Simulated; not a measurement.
## Property card for MnAl₁₂

Method: DFT PBE, scalar-relativistic, plane waves, PAW.

Plane waves to 420 eV, a k mesh through Γ of 8×8×8 on the computed 13-atom cell and Gaussian smearing (0.10 eV); no spin polarisation.

The structure is relaxed at this level of theory with its symmetry kept. Whether it is the stable form of this composition wasn't checked.

Symmetry: Im-3, No. 204, cubic system. Conventional cell: a = 7.473 Å, b = 7.473 Å, c = 7.473 Å, α = 90.00°, β = 90.00°, γ = 90.00°. Mn (site symmetry m-3) has 12 Al at 2.67 Å as nearest neighbours. Around Al (site symmetry m) lie 1 Mn at 2.67 Å and 10 Al at 2.77 to 2.92 Å.

```json
{
  "Volume per atom": "16.05 Å³",
  "Formation energy from the elements' standard states (uncorrected)": "-0.092 eV/atom",
  "Kohn–Sham band gap": "none (metal)",
  "Density of states at the Fermi level": "2.94 states/eV per cell",
  "Löwdin character within 0.5 eV of the Fermi level": "Al 3p 55 %, Mn 3d 21 %, Al 3s 19 %, unprojected 4 %",
  "Bulk modulus": "91 GPa",
  "Its pressure derivative": "4.4"
}
```

Spin polarisation was left out, and a magnetic state may lie lower.

A ferromagnetic start lost its moments in a first run, so spin was left out; other magnetic orders weren't tried.

Cost: 9 runs of about 17 core-minutes in all, on Intel Xeon Processor @ 2.70GHz (shared hosts).